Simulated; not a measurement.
NbRh:

```xyz
2
Lattice="2.8420 0.0000 0.0000 0.0000 2.8420 0.0000 0.0000 0.0000 3.8090" Properties=species:S:1:pos:R:3 pbc="T T T"
Rh    1.4210    1.4210    1.9045
Nb    0.0000    0.0000    0.0000
```

Base run:

* Program: an electronic-structure code
* Functional: PBEsol
* Potentials or basis: all-electron LAPW, scalar-relativistic
* Cutoff: 247 eV (chosen from the basis error)
* Basis error allowed: 0.001 eV/atom
* k mesh: 9 × 9 × 7
* Occupations: fermi-dirac, width 0.05 eV
* Spin: no spin polarisation

Its results: pressure -1.0 GPa.

The run is repeated on the same cell with these changes: functional from PBEsol to LDA. What comes out?

Pressure -6.0 GPa.

LDA binds more tightly than PBEsol, so the same cell stands under less pressure.

Of two timed runs behind this (inputs of 2 atoms), the shorter needed 41 s of wall time and the longer 43 s, on one thread of Arm Neoverse N1. The hosts were shared with other jobs. The program was a development build.
